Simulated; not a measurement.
# SnPbS2: band edges up the ladder

Aim: the gap, band edges and levels at named points of SnPbS2.

Program: an electronic-structure code. Level of theory: DFT PBEsol, scalar-relativistic, plane waves, PAW. These are calculated values, not measurements.

That is the level of the relaxation; later steps name their own.

## 1. The starting structure

It takes space group Pmc2_1 (No. 26, orthorhombic). Conventional cell: a = 4.100 Å, b = 4.425 Å, c = 11.702 Å, α = 90.00°, β = 90.00°, γ = 90.00°. Sn (site symmetry m) has 3 S at 2.59 to 2.68 Å as nearest neighbours. Pb (site symmetry m) is surrounded by 3 S at 2.82 Å. S (site symmetry m) is surrounded by 2 Sn at 2.68 Å and 1 Pb at 2.82 Å. Around S (site symmetry m) lie 1 Sn at 2.59 Å and 2 Pb at 2.82 Å.

Structure file:

```cif
data_structure
_symmetry_space_group_name_H-M 'Pmc2_1'
_symmetry_Int_Tables_number 26
_cell_length_a 4.0999
_cell_length_b 4.4254
_cell_length_c 11.7017
_cell_angle_alpha 90.000
_cell_angle_beta 90.000
_cell_angle_gamma 90.000
_cell_volume 212.31
loop_
_atom_site_label
_atom_site_type_symbol
_atom_site_symmetry_multiplicity
_atom_site_Wyckoff_symbol
_atom_site_fract_x
_atom_site_fract_y
_atom_site_fract_z
_atom_site_occupancy
Sn1 Sn 2 b 0.50000 0.37014 0.37297 1
Pb1 Pb 2 a 0.00000 0.13994 0.61752 1
S1 S 2 a 0.00000 0.24199 0.85544 1
S2 S 2 b 0.50000 0.28634 0.15408 1
```

The structure comes from the Materials Project (structure only).

## 2. Probe: one point at the start

The input, input.yaml:

```yaml
crystal:
  lattice:
    - [4.099936, 0.0, 0.0]
    - [0.0, 4.425351, 0.0]
    - [0.0, 0.0, 11.701743]
  atoms:
    - { symbol: Sn, position: [0.5, 0.37014, 0.372967] }
    - { symbol: Sn, position: [0.5, 0.62986, 0.872967] }
    - { symbol: Pb, position: [0.0, 0.139941, 0.617517] }
    - { symbol: Pb, position: [0.0, 0.860059, 0.117517] }
    - { symbol: S, position: [0.0, 0.241988, 0.855436] }
    - { symbol: S, position: [0.0, 0.758012, 0.355436] }
    - { symbol: S, position: [0.5, 0.286335, 0.154081] }
    - { symbol: S, position: [0.5, 0.713665, 0.654081] }
basis:
  ecutwfc: 420
kpoints:
  mp_grid: { grid: [4, 4, 2] }
hamiltonian:
  xc: pbesol
scf:
  occupations: { method: gaussian, width: 0.1 }
output:
  forces: true
  stress: true
  eigenvalues: true
```

Run with:

```console
dft run input.yaml --threads 8 --pin off --max-ram 22528MiB --backend cpu --events-out ev --progress --plain --runs-dir out
```

The log of the run, shortened:

```text
Warning: RAYON_NUM_THREADS=8 ignored (pool sized by the plan → 8); use --threads N
[...]
Pseudopotentials: kind: paw
Pseudopotential: Sn, paw, valence charge 14, recommended cutoff 420 eV (normal), Sn.paw
Pseudopotential: Pb, paw, valence charge 14, recommended cutoff 420 eV (normal), Pb.paw
Pseudopotential: S, paw, valence charge 6, recommended cutoff 420 eV (normal), S.paw
Functional definition: PBEsol
[...]
Crystal: 8 atoms, lattice volume = 212.312 Å³
Basis set: ecut = 420 eV, 4137 PW (Γ), exchange–correlation on 60×60×160 points (8 copies of the dense FFT grid, shifted against one another)
Bands: 48, of which v1, the nominal top of the filled ones, is band 40 counted from 1 (39 counted from 0)
[...]
E sigma→0 (E₀):  -38952.921881 eV
Fermi energy:    7.789349 eV
[...]
--- Forces (eV/Å), atoms counted from 1 ---
  atom   1  Sn     0.00000000     0.07781168    -0.13160569
  atom   2  Sn     0.00000000    -0.07781168    -0.13160569
  atom   3  Pb     0.00000000    -0.07220159     0.16453094
  atom   4  Pb     0.00000000     0.07220159     0.16453094
  atom   5  S      0.00000000     0.02725645    -0.05827015
  atom   6  S      0.00000000    -0.02725645    -0.05827015
  atom   7  S      0.00000000    -0.01924225     0.02532624
  atom   8  S      0.00000000     0.01924225     0.02532624
[...]
--- Stress (GPa, compression-positive) ---
       -2.678202       0.000000       0.000000
        0.000000      -3.241299       0.000000
        0.000000       0.000000      -2.799507
  P = ⅓ Tr σ = -2.9063 GPa (-29.063 kbar)
--- Band table (eV; the first three rows and the last of 18) ---
[...]
```

It took 2.3 s on 8 threads of Intel Xeon Platinum 8259CL at 2.50GHz (Skylake/Cascade Lake), shared host; peak memory 0.84 GiB.

Read-out: pressure -2.9 GPa, largest force 0.18 eV/Å, gap on this mesh 0.99 eV. By this gap the next run takes a mesh of 8×6×4 and a smearing of 0.02 eV.

## 3. The relaxation

Changes to input.yaml since step 2:

```diff
@@ -17,3 +17,3 @@
 kpoints:
-  mp_grid: { grid: [4, 4, 2] }
+  mp_grid: { grid: [8, 6, 4] }
 hamiltonian:
@@ -21,3 +21,3 @@
 scf:
-  occupations: { method: gaussian, width: 0.1 }
+  occupations: { method: gaussian, width: 0.02 }
 output:
@@ -26 +26,6 @@
   eigenvalues: true
+relax:
+  adjacent_minimum: "off"
+  f_tol: 0.005
+  max_steps: 80
+  cell: { stress_tol: 0.05 }
```

Run with:

```console
dft run input.yaml --threads 8 --pin off --max-ram 22528MiB --backend cpu --events-out ev --progress --plain --runs-dir out
```

The log of the run:

```text
Warning: RAYON_NUM_THREADS=8 ignored (pool sized by the plan → 8); use --threads N
Engine: dft, x86_64-unknown-linux-gnu
[... 5 set-up lines as earlier in the session ...]
  exchange = pbesol_x
  correlation = pbesol_c
Crystal: 8 atoms, lattice volume = 212.312 Å³
Basis set: ecut = 420 eV, 4137 PW (Γ), exchange–correlation on 60×60×160 points (8 copies of the dense FFT grid, shifted against one another)
Bands: 48, of which v1, the nominal top of the filled ones, is band 40 counted from 1 (39 counted from 0)
Symmetry: 4 space group operations
Space group: Pmc21 (ITA 26), of the structure as read, at distance tolerance 6.0e-5 Å
k-points: 60 of 192 (time reversal used)
Non-local potential: Sn, projectors of the file, l = 0: 2, l = 1: 2, l = 2: 2, l = 3: 2
Non-local potential: Pb, projectors of the file, l = 0: 2, l = 1: 2, l = 2: 2, l = 3: 2
Non-local potential: S, projectors of the file, l = 0: 2, l = 1: 2, l = 2: 2
PAW form: soft (Blöchl's): semilocal exchange-correlation on the pseudo side does not see the compensation charge
PAW frozen core: Sn, regenerated for the run's functional, and the local potential with it (the file was generated under x = pbe(κ = 0.804, μ = 0.2195149727645171), c = pbe(β = 0.06672455060314922))
PAW frozen core: Pb, regenerated for the run's functional, and the local potential with it (the file was generated under x = pbe(κ = 0.804, μ = 0.2195149727645171), c = pbe(β = 0.06672455060314922))
PAW frozen core: S, regenerated for the run's functional, and the local potential with it (the file was generated under x = pbe(κ = 0.804, μ = 0.2195149727645171), c = pbe(β = 0.06672455060314922))
PAW one-centre angular grid: Sn, 590 points (default); XC on 64 Gauss nodes
PAW one-centre angular grid: Pb, 590 points (default); XC on 64 Gauss nodes
PAW one-centre angular grid: S, 110 points (default); XC on 64 Gauss nodes
Initial density: superposition of atomic densities (neutral atoms: chi_scale 0, normalization atom), corrected by the library's trained network
Initial wavefunctions: pseudopotential atomic-orbital guess
Functional: x = pbesol(κ = 0.804, μ = 0.12345679012345678), c = pbesol(β = 0.046)
SCF iter   1: F=—  HF=-38952.931882 eV  |F-HF|=—  |Δ(HF+E_count)|=         —  Δρ=5.23e-3  dr2=1.19e-1  ethr=1.77e-3  ⟨swp⟩=7.5  Hψ=12497  notcnv=0  defer=1
preconditioner: auto → Resta (q_TF=auto, 2.319 Å⁻¹)  ε∞=3.3  [insulator: Δε(μ)=0.738 eV  Ē_g=14.888 eV  σ=0.020 eV  W_gap=1.00  n_scr=48 (ndim 8)  ℏωp=22.8 eV  f_vac=0.000  D(μ)=0.00/eV (n_scr^D=0)  ε∞_Penn≈3.3]
SCF iter   2: F=—  HF=-38952.904288 eV  |F-HF|=—  |Δ(HF+E_count)|=   2.76e-2  Δρ=2.26e-3  dr2=2.10e-2  ethr=1.49e-4  ⟨swp⟩=2.0  Hψ=3661  notcnv=0  defer=178
SCF iter   3: F=—  HF=-38952.899286 eV  |F-HF|=—  |Δ(HF+E_count)|=   5.00e-3  Δρ=4.34e-4  dr2=5.20e-4  ethr=2.62e-5  ⟨swp⟩=2.0  Hψ=3815  notcnv=0  defer=181
SCF iter   4: F=—  HF=-38952.899263 eV  |F-HF|=—  |Δ(HF+E_count)|=   2.30e-5  Δρ=1.19e-4  dr2=2.81e-5  ethr=6.50e-7  ⟨swp⟩=2.0  Hψ=5099  notcnv=0  defer=181
SCF iter   5: F=—  HF=-38952.899196 eV  |F-HF|=—  |Δ(HF+E_count)|=   6.75e-5  Δρ=2.97e-5  dr2=2.12e-6  ethr=3.51e-8  ⟨swp⟩=2.0  Hψ=5099  notcnv=0  defer=181
SCF iter   6: F=—  HF=-38952.899197 eV  |F-HF|=—  |Δ(HF+E_count)|=   9.91e-7  Δρ=8.45e-6  dr2=2.00e-7  ethr=2.65e-9  ⟨swp⟩=2.0  Hψ=3659  notcnv=0  defer=181
SCF iter   7: F=-38952.899197 eV  HF=-38952.899197 eV  |F-HF|=8.73e-11  |Δ(HF+E_count)|=   9.58e-8  Δρ=1.60e-6  dr2=6.48e-9  ethr=1.25e-10  ⟨swp⟩=10.7  Hψ=13310  notcnv=0
SCF 1 converged in 7 iterations: F = -38952.899197 eV  dr2 = 6.48e-9
relax step   1: F+E_penalty+E_count = -38952.89919663 eV  Δ(F+E_penalty+E_count) = +0.000e0 eV  max|allowed force component| = 1.454e-1 eV/Å  Δτ_max = 0.0000 Å  P = -2.873 GPa  Ω = 212.312 Å³  (7 SCF iters, dr2 threshold 1.00e-7 eV, accepted)
Crystal: 8 atoms, lattice volume = 187.001 Å³
Basis set: ecut = 420 eV, 3631 PW (Γ), exchange–correlation on 60×60×160 points (8 copies of the dense FFT grid, shifted against one another)
Initial density: handed on by an earlier stage of this run
Initial wavefunctions: those handed on with the density
iter 1 solved again at ethr=5.03e-5 eV; its pass at ethr=3.10e-3 eV (dr2=4.03e-2 eV) is discarded
SCF iter   1: F=—  HF=-38953.002488 eV  |F-HF|=—  |Δ(HF+E_count)|=         —  Δρ=3.69e-3  dr2=4.23e-2  ethr=5.03e-5  ⟨swp⟩=2.8  Hψ=17240  notcnv=0
preconditioner: auto → Resta (q_TF=auto, 2.368 Å⁻¹)  ε∞=3.5  [insulator: Δε(μ)=0.702 eV  Ē_g=15.223 eV  σ=0.020 eV  W_gap=1.00  n_scr=48 (ndim 8)  ℏωp=24.3 eV  f_vac=0.000  D(μ)=0.00/eV (n_scr^D=0)  ε∞_Penn≈3.5]
SCF iter   2: F=—  HF=-38952.994520 eV  |F-HF|=—  |Δ(HF+E_count)|=   7.97e-3  Δρ=2.01e-3  dr2=9.68e-3  ethr=5.03e-5  ⟨swp⟩=3.9  Hψ=5587  notcnv=0
SCF iter   3: F=—  HF=-38952.992874 eV  |F-HF|=—  |Δ(HF+E_count)|=   1.65e-3  Δρ=4.16e-4  dr2=4.92e-4  ethr=1.21e-5  ⟨swp⟩=2.2  Hψ=4105  notcnv=0  defer=1
SCF iter   4: F=—  HF=-38952.992952 eV  |F-HF|=—  |Δ(HF+E_count)|=   7.83e-5  Δρ=1.15e-4  dr2=2.84e-5  ethr=6.14e-7  ⟨swp⟩=2.9  Hψ=5235  notcnv=0
SCF iter   5: F=—  HF=-38952.992959 eV  |F-HF|=—  |Δ(HF+E_count)|=   6.52e-6  Δρ=2.95e-5  dr2=2.20e-6  ethr=3.55e-8  ⟨swp⟩=2.0  Hψ=5280  notcnv=0
SCF iter   6: F=-38952.992959 eV  HF=-38952.992959 eV  |F-HF|=1.24e-8  |Δ(HF+E_count)|=   2.38e-7  Δρ=7.64e-6  dr2=1.29e-7  ethr=1.00e-9  ⟨swp⟩=7.4  Hψ=12522  notcnv=0
SCF 2 converged in 6 iterations: F = -38952.992959 eV  dr2 = 1.29e-7
relax step   2: F+E_penalty+E_count = -38952.99295917 eV  Δ(F+E_penalty+E_count) = -9.376e-2 eV  max|allowed force component| = 1.823e-1 eV/Å  Δτ_max = 0.1016 Å  P = +2.664 GPa  Ω = 187.001 Å³  energy of the carried Pulay correction = +3.504e-3 eV  (6 SCF iters, dr2 threshold 8.00e-7 eV, accepted)
Crystal: 8 atoms, lattice volume = 198.018 Å³
Basis set: ecut = 420 eV, 3897 PW (Γ), exchange–correlation on 60×60×160 points (8 copies of the dense FFT grid, shifted against one another)
iter 1 solved again at ethr=1.60e-5 eV; its pass at ethr=3.10e-3 eV (dr2=1.28e-2 eV) is discarded
SCF iter   1: F=—  HF=-38953.058163 eV  |F-HF|=—  |Δ(HF+E_count)|=         —  Δρ=2.00e-3  dr2=1.28e-2  ethr=1.60e-5  ⟨swp⟩=3.9  Hψ=17972  notcnv=0
preconditioner: auto → Resta (q_TF=auto, 2.346 Å⁻¹)  ε∞=3.4  [insulator: Δε(μ)=0.767 eV  Ē_g=15.094 eV  σ=0.020 eV  W_gap=1.00  n_scr=48 (ndim 8)  ℏωp=23.6 eV  f_vac=0.000  D(μ)=0.00/eV (n_scr^D=0)  ε∞_Penn≈3.4]
SCF iter   2: F=—  HF=-38953.055753 eV  |F-HF|=—  |Δ(HF+E_count)|=   2.41e-3  Δρ=1.01e-3  dr2=2.28e-3  ethr=1.60e-5  ⟨swp⟩=2.5  Hψ=4682  notcnv=0
SCF iter   3: F=—  HF=-38953.055460 eV  |F-HF|=—  |Δ(HF+E_count)|=   2.92e-4  Δρ=2.60e-4  dr2=1.83e-4  ethr=2.85e-6  ⟨swp⟩=2.4  Hψ=4291  notcnv=0
SCF iter   4: F=—  HF=-38953.055541 eV  |F-HF|=—  |Δ(HF+E_count)|=   8.05e-5  Δρ=6.11e-5  dr2=8.69e-6  ethr=2.28e-7  ⟨swp⟩=2.1  Hψ=3882  notcnv=0
SCF iter   5: F=-38953.055543 eV  HF=-38953.055543 eV  |F-HF|=5.39e-8  |Δ(HF+E_count)|=   2.09e-6  Δρ=1.64e-5  dr2=6.34e-7  ethr=1.00e-9  ⟨swp⟩=8.2  Hψ=14154  notcnv=0
SCF 3 converged in 5 iterations: F = -38953.055543 eV  dr2 = 6.34e-7
relax step   3: F+E_penalty+E_count = -38953.05554290 eV  Δ(F+E_penalty+E_count) = -6.258e-2 eV  max|allowed force component| = 8.402e-2 eV/Å  Δτ_max = 0.0465 Å  P = -0.189 GPa  Ω = 198.018 Å³  energy of the carried Pulay correction = +1.925e-3 eV  (5 SCF iters, dr2 threshold 8.00e-7 eV, accepted)
[... 11 lines left out ...]
relax step   4: F+E_penalty+E_count = -38953.03532109 eV  Δ(F+E_penalty+E_count) = +2.022e-2 eV  max|allowed force component| = 2.587e-1 eV/Å  Δτ_max = 0.0785 Å  P = -0.543 GPa  Ω = 195.459 Å³  energy of the carried Pulay correction = +2.284e-3 eV  (6 SCF iters, dr2 threshold 4.41e-7 eV, rejected (line search))
[... 15 lines left out ...]
relax step   5: F+E_penalty+E_count = -38953.06582696 eV  Δ(F+E_penalty+E_count) = -1.028e-2 eV  max|allowed force component| = 4.543e-2 eV/Å  Δτ_max = 0.0345 Å  P = -0.092 GPa  Ω = 195.638 Å³  energy of the carried Pulay correction = +2.259e-3 eV  (9 SCF iters, accepted)
[... 10 lines left out ...]
relax step   6: F+E_penalty+E_count = -38953.06781985 eV  Δ(F+E_penalty+E_count) = -1.993e-3 eV  max|allowed force component| = 2.938e-2 eV/Å  Δτ_max = 0.0260 Å  P = +0.042 GPa  Ω = 194.634 Å³  energy of the carried Pulay correction = +2.401e-3 eV  (5 SCF iters, dr2 threshold 1.45e-7 eV, accepted)
[... 9 lines left out ...]
relax step   7: F+E_penalty+E_count = -38953.06829667 eV  Δ(F+E_penalty+E_count) = -4.768e-4 eV  max|allowed force component| = 4.964e-3 eV/Å  Δτ_max = 0.0119 Å  P = +0.006 GPa  Ω = 194.782 Å³  energy of the carried Pulay correction = +2.380e-3 eV  (5 SCF iters, dr2 threshold 5.39e-8 eV, accepted)
[... 12 lines left out ...]
relax step   8: F+E_penalty+E_count = -38953.06840345 eV  Δ(F+E_penalty+E_count) = -1.068e-4 eV  max|allowed force component| = 4.623e-3 eV/Å  Δτ_max = 0.0111 Å  P = -0.009 GPa  Ω = 194.800 Å³  energy of the carried Pulay correction = +2.377e-3 eV  (8 SCF iters, accepted)
Initial wavefunctions: pseudopotential atomic-orbital guess (no wavefunctions were taken with the density)
iter 1 solved again at ethr=4.04e-7 eV; its pass at ethr=3.10e-3 eV (dr2=3.23e-4 eV) is discarded
SCF iter   1: F=—  HF=-38953.066239 eV  |F-HF|=—  |Δ(HF+E_count)|=         —  Δρ=8.31e-5  dr2=2.18e-6  ethr=4.04e-7  ⟨swp⟩=3.2  Hψ=20176  notcnv=0
preconditioner: auto → Resta (q_TF=auto, 2.352 Å⁻¹)  ε∞=3.5  [insulator: Δε(μ)=0.762 eV  Ē_g=15.103 eV  σ=0.020 eV  W_gap=1.00  n_scr=48 (ndim 8)  ℏωp=23.8 eV  f_vac=0.000  D(μ)=0.00/eV (n_scr^D=0)  ε∞_Penn≈3.5]
SCF iter   2: F=—  HF=-38953.066337 eV  |F-HF|=—  |Δ(HF+E_count)|=   9.75e-5  Δρ=4.19e-5  dr2=5.17e-7  ethr=2.73e-9  ⟨swp⟩=2.0  Hψ=5248  notcnv=0
SCF iter   3: F=—  HF=-38953.066337 eV  |F-HF|=—  |Δ(HF+E_count)|=   6.86e-7  Δρ=5.66e-6  dr2=1.53e-8  ethr=6.47e-10  ⟨swp⟩=2.7  Hψ=5871  notcnv=0
SCF iter   4: F=—  HF=-38953.066337 eV  |F-HF|=—  |Δ(HF+E_count)|=   1.14e-8  Δρ=3.91e-7  dr2=3.49e-10  ethr=1.91e-11  ⟨swp⟩=3.0  Hψ=5274  notcnv=0
SCF iter   5: F=-38953.066337 eV  HF=-38953.066337 eV  |F-HF|=2.91e-11  |Δ(HF+E_count)|=  8.73e-11  Δρ=9.79e-8  dr2=2.26e-11  ethr=1.00e-12  ⟨swp⟩=5.8  Hψ=10617  notcnv=0
SCF 9 converged in 5 iterations: F = -38953.066337 eV  dr2 = 2.26e-11
relax step   9: F+E_penalty+E_count = -38953.06633750 eV  Δ(F+E_penalty+E_count) = +2.066e-3 eV  max|allowed force component| = 4.082e-3 eV/Å  Δτ_max = 0.0000 Å  P = -0.013 GPa  Ω = 194.800 Å³  stress off target by 3.41e-2 GPa  SCF on the basis re-selected at this cell (its energy is not comparable with the rows above)  (5 SCF iters)
basis re-selected at this cell: Δ(F+E_penalty+E_count) = +2.066e-3 eV, ΔP = -0.004 GPa vs the last step (what re-selecting the basis moved, of the pressure what is left beyond the Pulay correction that the steps carried, after the strain that the cell walked since its last selection, with what the two solves' SCF thresholds leave and, on support functions, any second-order correction that the steps lacked; it is no measure of the basis error at this ecutwfc). This SCF's stress stands 3.41e-2 GPa from its target on what of the cell is left free (relax.cell.stress_tol is 5.00e-2 GPa) and its largest allowed force component is 4.08e-3 eV/Å (relax.f_tol is 5.00e-3 eV/Å): within both
SCF converged after 5 iterations
Free energy (F): -38953.066337 eV
Harris-Foulkes:  -38953.066337 eV  (|F-HF|=2.91e-11)
Internal energy: -38953.066337 eV  (E = F + TS)
E sigma→0 (E₀):  -38953.066337 eV
Fermi energy:    8.876450 eV
--- Per-component energies (eV) ---
  E_band       = -292.186356
  E_kinetic    = 1373.235047
  E_local      = -4511.001089  (includes V_loc(G=0)·N_el)
  E_nonlocal   = 758.012203
  E_hartree    = 2142.702105
  E_xc         = -1582.779791
  E_vxc        = -810.320151  (∫ρ·V_xc dr)
  E_paw        = -30970.859169  (= ΣΔE_a)
  E_vpaw       = -1387.516666  (= ΣTr[D̂ρ^β])
  E_aug_tail   = 0.000098  (compensation charges beyond the density's cutoff)
  E_ewald      = -6163.317452
  E_core_change = 0.941710  (= ΣΔE_core)
  E_smearing   = -0.000000  (= −TS)
  E_closure    = 0.000000  (closes the sum)
  Σ components = -38953.066337   (vs F -38953.066337, Δ=0.00e0)
--- Forces (eV/Å), atoms counted from 1 ---
  atom   1  Sn     0.00000000    -0.00075137    -0.00405830
  atom   2  Sn     0.00000000     0.00075137    -0.00405830
  atom   3  Pb     0.00000000    -0.00018996     0.00263810
  atom   4  Pb     0.00000000     0.00018996     0.00263810
  atom   5  S      0.00000000    -0.00408180    -0.00242621
  atom   6  S      0.00000000     0.00408180    -0.00242621
  atom   7  S      0.00000000    -0.00092176     0.00384670
  atom   8  S      0.00000000     0.00092176     0.00384670
  max |Σ_I F_I| component: 5.99e-7 eV/Å
--- Stress (GPa, compression-positive) ---
        0.004643       0.000000       0.000000
        0.000000      -0.010043       0.000000
        0.000000       0.000000      -0.034106
  P = ⅓ Tr σ = -0.0132 GPa (-0.132 kbar)
--- Band table (eV; the first three rows and the last of 60) ---
  k-point 0: bands = ["-12.6012", "-12.6000", "-12.5861", "-12.5861", "-12.5768", "-12.5754", "-12.5372", "-12.5371", "-12.5271", "-12.5271", "-8.2132", "-8.2015", "-8.1566", "-8.1566", "-8.1219", "-8.1217", "-8.1057", "-8.1043", "-8.1030", "-8.1028", "-5.2758", "-4.8740", "-4.0067", "-3.3590", "0.7603", "1.4303", "3.1559", "3.3387", "3.6407", "4.9855", "5.0975", "5.1727", "5.4353", "5.6665", "6.0728", "6.4707", "6.6413", "6.8988", "7.6610", "7.7648", "9.3539", "11.4768", "11.6569", "12.3255", "12.4496", "12.5190", "13.1494", "13.5614"]
  k-point 1: bands = ["-12.6010", "-12.6002", "-12.5861", "-12.5861", "-12.5766", "-12.5756", "-12.5372", "-12.5371", "-12.5271", "-12.5271", "-8.2115", "-8.2032", "-8.1566", "-8.1566", "-8.1219", "-8.1217", "-8.1055", "-8.1045", "-8.1029", "-8.1028", "-5.2344", "-4.9622", "-3.8833", "-3.4372", "0.8209", "1.2673", "3.2962", "3.3432", "3.8244", "4.9882", "5.0309", "5.1927", "5.3317", "5.6693", "6.1936", "6.3871", "6.4842", "6.5782", "7.6982", "7.7684", "10.0426", "11.4164", "11.5873", "12.2743", "12.5338", "12.6593", "13.0376", "13.1775"]
  k-point 2: bands = ["-12.6006", "-12.6006", "-12.5861", "-12.5861", "-12.5761", "-12.5761", "-12.5371", "-12.5371", "-12.5271", "-12.5271", "-8.2073", "-8.2073", "-8.1566", "-8.1566", "-8.1218", "-8.1218", "-8.1050", "-8.1050", "-8.1029", "-8.1029", "-5.1180", "-5.1180", "-3.6413", "-3.6413", "1.0016", "1.0016", "3.3499", "3.3499", "4.4404", "4.4404", "5.1584", "5.1584", "5.4537", "5.4537", "6.2564", "6.2564", "6.4086", "6.4086", "7.7524", "7.7524", "11.1546", "11.1546", "11.6498", "11.6498", "12.7828", "12.7828", "12.9111", "12.9111"]
  k-point 59: bands = ["-12.6176", "-12.6176", "-12.5752", "-12.5752", "-12.5574", "-12.5574", "-12.5463", "-12.5463", "-12.5245", "-12.5245", "-8.2639", "-8.2639", "-8.1417", "-8.1417", "-8.1290", "-8.1290", "-8.1134", "-8.1134", "-8.0693", "-8.0693", "-3.5351", "-3.5351", "-3.4923", "-3.4923", "0.8152", "0.8152", "1.8298", "1.8298", "3.5682", "3.5682", "3.7340", "3.7340", "4.6033", "4.6033", "4.6832", "4.6832", "6.6719", "6.6719", "6.7722", "6.7722", "11.1135", "11.1135", "11.3588", "11.3588", "13.1891", "13.1891", "13.3604", "13.3604"]
--- Relaxed structure (8 steps of the walk, 7 accepted, 1 SCFs on fresh bases) ---
  F+E_penalty+E_count = -38953.06633750 eV   max|allowed force component| = 4.082e-3 eV/Å   (the final SCF, on the basis selected at the relaxed cell)
  cell:  # Å, volume = 194.8001 Å³
    - [4.0635940591376825, 0.0, 0.0]
    - [0.0, 4.223054373494744, 0.0]
    - [0.0, 0.0, 11.351470051850047]
  atoms:
    - { symbol: Sn, position: [0.5, 0.36812230349075675, 0.37494057716201634] }
    - { symbol: Sn, position: [0.5, 0.6318776965092433, 0.8749405771620161] }
    - { symbol: Pb, position: [-3.449699709725655e-35, 0.14704447623078704, 0.6143968802867918] }
    - { symbol: Pb, position: [-3.449699709725655e-35, 0.8529555237692131, 0.11439688028679207] }
    - { symbol: S, position: [7.119593017944437e-35, 0.22295124894757137, 0.8600970301697135] }
    - { symbol: S, position: [9.468324735204457e-35, 0.7770487510524288, 0.3600970301697135] }
    - { symbol: S, position: [0.5, 0.30196931647114056, 0.15056651238147814] }
    - { symbol: S, position: [0.5, 0.6980306835288594, 0.6505665123814781] }
```

Wall time 64 s (8 threads of Intel Xeon Platinum 8259CL at 2.50GHz (Skylake/Cascade Lake), shared host); peak memory 1.1 GiB.

Step by step:

| step | E - E(step 1) (eV/cell) | largest force component (eV/Å) | pressure (GPa) | volume (Å³) |
| --- | --- | --- | --- | --- |
| 1 | 0.0000 | 0.1454 | -2.87 | 212.31 |
| 2 | -0.0938 | 0.1823 | 2.66 | 187.00 |
| 3 | -0.1563 | 0.0840 | -0.19 | 198.02 |
| 4 | -0.1361 | 0.2587 | -0.54 | 195.46 |
| 5 | -0.1666 | 0.0454 | -0.09 | 195.64 |
| 6 | -0.1686 | 0.0294 | 0.04 | 194.63 |
| 7 | -0.1691 | 0.0050 | 0.01 | 194.78 |
| 8 | -0.1692 | 0.0046 | -0.01 | 194.80 |
| 9 | -0.1671 | 0.0041 | -0.01 | 194.80 |

Step 1 is the start. Step 9 repeats the geometry before it on a plane-wave basis chosen anew for that cell, so its energy need not be comparable with the rows above. Step 4 was tried and not accepted.

|  | before | after | change |
| --- | --- | --- | --- |
| a (Å) | 4.100 | 4.064 | -0.9 % |
| b (Å) | 4.425 | 4.223 | -4.6 % |
| c (Å) | 11.702 | 11.351 | -3.0 % |
| volume (Å³/atom) | 26.54 | 24.35 | -8.2 % |
| shortest distance (Å) | 2.588 | 2.562 | -1.0 % |
| space group (0.01 Å) | Pmc2_1 | Pmc2_1 | same |

Forces and stress were held to the start's 4 operations: a distortion of lower symmetry was not tested.

(Continued in part 2 of 3.)
